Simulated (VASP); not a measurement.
# Cu2WS4 in VASP: convergence with k mesh

Cu2WS4:

```xyz
7
Lattice="5.4140 0.0000 0.0000 0.0000 5.4140 0.0000 0.0000 0.0000 5.4839" Properties=species:S:1:pos:R:3 pbc="T T T"
W     0.0000    0.0000    0.0000
Cu    2.7070    0.0000    0.0000
Cu    0.0000    2.7070    0.0000
S     4.1246    1.2894    1.2898
S     1.2894    1.2894    4.1942
S     4.1246    4.1246    4.1942
S     1.2894    4.1246    1.2898
```

The cell comes from a database or a generator and needn't be the stable form of this composition.

| Quantity | Value |
| --- | --- |
| Program | VASP 6.6.1 |
| Task | single point |
| Functional | PBE |
| Potentials or basis | VASP PAW PBE potentials, release 64 (W_sv, Cu, S) |
| Cutoff | 520 eV |
| k mesh | 1 × 1 × 1 |
| Occupations | gaussian, width 0.02 eV |
| Spin | no spin polarisation |

These are the settings of the first run; the series varies k mesh, with any setting tied to it.

Hardware: 1 thread of Intel(R) Xeon(R) Platinum 8559C (Emerald Rapids) (shared host).

| k mesh | energy less the tightest run, at zero smearing (meV/atom) | pressure (GPa) | largest force (eV/Å) | gap on the mesh (eV) | SCF cycles | CPU time (s) | peak memory (GiB) |
| --- | --- | --- | --- | --- | --- | --- | --- |
| 1 × 1 × 1 | 334.88 | 4.64 | 0.699 | 2.067 | 15 | 14 | 0.23 |
| 2 × 2 × 2 | 8.69 | 2.23 | 0.298 | 1.443 | 17 | 41 | 0.26 |
| 3 × 3 × 3 | 0.05 | 2.09 | 0.286 | 1.774 | 16 | 62 | 0.25 |
| 4 × 4 × 4 | 0.01 | 2.09 | 0.287 | 1.448 | 16 | 150 | 0.3 |
| 5 × 5 × 5 | 0.00 | 2.08 | 0.286 | 1.608 | 16 | 130 | 0.31 |
| 6 × 6 × 6 | 0.00 | 2.10 | 0.287 | 1.449 | 16 | 300 | 0.39 |
| 7 × 7 × 7 | 0.00 | 2.06 | 0.286 | 1.546 | 16 | 290 | 0.4 |
| 8 × 8 × 8 | 0.00 | 2.07 | 0.286 | 1.448 | 16 | 240 | 0.52 |

Against the tightest run, the energy stays within 1 meV/atom from 3 × 3 × 3 on; the pressure stays within 0.1 GPa from 3 × 3 × 3 on; the largest force stays within 0.005 eV/Å from 3 × 3 × 3 on. Not settled before the last step: the gap on the mesh (to 0.01 eV). Meshes of other sizes hit other points, so gaps and Fermi surfaces needn't settle smoothly. The tightest run that finished is the yardstick and may itself not be fully converged.

Caveat, for the tightest run too: spin-orbit coupling is left out, which moves the levels of the heavy elements; this functional lacks dispersion, which binds the layers, so the pressure and a relaxed spacing across them are unreliable.
